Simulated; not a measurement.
Debugging a comparison of functionals at one structure of Ge, space group Cmcm (unnamed code's Python interface).

Script `ge_xc.py`:
```python
"""Functional comparison for Ge (totals differ with the potentials too)."""

import logging
import sys

import dft as az
from tabulate import tabulate

logging.basicConfig(stream=sys.stdout, format="%(levelname)s %(message)s")
log = logging.getLogger("ge")
log.setLevel(logging.INFO)


def main() -> None:
    crystal = (
        az.Lattice.of((2.811974, -4.903185, 0.0), (2.811974, 4.903185, 0.0), (0.0, 0.0, 8.933738))
        .atom("Ge", (0.666553, 0.333447, 0.25))
        .atom("Ge", (0.333447, 0.666553, 0.75))
    )

    calc = (
        crystal.calculation()
        .kpoints(6, 6, 4, center="gamma")  # sampling of the Brillouin zone
        .basis(510)
        .occupations("fermi_dirac")  # the run then minimises F = E - TS
        .scf(max_iterations=50)
        .stress()  # GPa
    )

    rows = []
    for value in ["blyp", "lda", "pbesol"]:
        data = calc.functional(value).run(threads=1).report
        rows.append((value, data["free_energy_ev"] / len(data["lattice"]["sites"]), data["n_iterations"], sum(data["stress_gpa"][i][i] for i in range(3)) / 3, data["n_kpoints"]))

    print(tabulate(rows, headers=["functional", "F/atom (eV)", "iterations", "P (GPa)", "k-points"], floatfmt=".4f", tablefmt="plain"))


if __name__ == "__main__":
    main()
```

```console
$ python ge_xc.py
functional      F/atom (eV)    iterations    P (GPa)    k-points
blyp             -4302.0891             7    -1.1898          39
lda              -4211.3882             8    -1.6417          39
pbesol           -4249.3813             8    -1.5562          39
```

No error stopped it. What is wrong with the input all the same?

The fault: lengths in bohr are read as angstrom. Mended:

```diff
--- before
+++ after
@@ -15,3 +15,3 @@
     crystal = (
-        az.Lattice.of((2.811974, -4.903185, 0.0), (2.811974, 4.903185, 0.0), (0.0, 0.0, 8.933738))
+        az.Lattice.of((1.488053, -2.59469, 0.0), (1.488053, 2.59469, 0.0), (0.0, 0.0, 4.727596))
         .atom("Ge", (0.666553, 0.333447, 0.25))
@@ -22,3 +22,3 @@
         crystal.calculation()
-        .kpoints(6, 6, 4, center="gamma")  # sampling of the Brillouin zone
+        .kpoints(12, 12, 7, center="gamma")  # sampling of the Brillouin zone
         .basis(510)
```

After the fix:

```console
$ python ge_xc.py
functional      F/atom (eV)    iterations    P (GPa)    k-points
blyp             -4304.6127             6    11.2618         172
lda              -4215.4196             6    -1.3576         172
pbesol           -4253.2334             6     0.2657         172
```

BLYP can be off by several per cent in the lattices of metals, and by several GPa in the pressure at a fixed cell. Within a few hundredths of an angstrom the cell has the higher group P6_3/mmc; the lower one is a small distortion. Pressure is positive in compression. This isn't the structure that Ge takes at ambient conditions. Total energies of different functionals can't be compared; pressures, moments and gaps at this one structure can. It ran for 17 s on 1 thread of Arm Neoverse V2 (shared host), peak memory 0.38 GiB.
